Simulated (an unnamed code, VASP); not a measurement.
One calculation of TiCo, two programs

```
CELL_PARAMETERS angstrom
2.98586 0.00000 0.00000
0.00000 2.98586 0.00000
0.00000 0.00000 2.98586
ATOMIC_POSITIONS crystal
Ti 0.50000 0.50000 0.50000
Co 0.00000 0.00000 0.00000
```

Alike in both runs: functional PBE; k mesh 14 × 14 × 14; occupations gaussian, width 0.1 eV; collinear spin.

The unnamed code relaxed the structure, and its values are those at the end. VASP's run is a single point on that final structure, the one shown.

|  | VASP | unnamed code |
| --- | --- | --- |
| version | VASP 6.6.1 | unnamed code |
| potentials or method | VASP PAW PBE potentials, release 64 (Ti_sv, Co) | scalar-relativistic, plane waves, PAW |
| plane-wave cutoff (eV) | 520 | 420 |
| valence electrons in the cell | 21 | 29 |

```tsv
	VASP	unnamed code	unnamed code less VASP
gap on the k mesh at the Fermi level (eV)	none	none	-
pressure (GPa)	-0.5	-0.1	+0.47
net moment per atom (μB)	0.44	0.44	+0.006
size of the moment on the site where the two differ most (μB)	0.95	0.99	+0.034
```

Site moments also hang on the region over which each program counts them. A gap of «none» marks a metal or a gap that the smearing closes. The two sets of potentials don't hold the same shells in valence.

Cost of the runs:

- unnamed code: 58 s of wall time on 1 thread (processor not recorded), started by `dft run input.yaml --threads 1 --pin off --max-ram 1331MiB --backend cpu --events-out ev --progress --plain --runs-dir out`.

Each run was timed once on a host shared with other jobs, which can slow it. The unnamed code's time covers its whole relaxation, of 3 steps. The unnamed code was a development build.
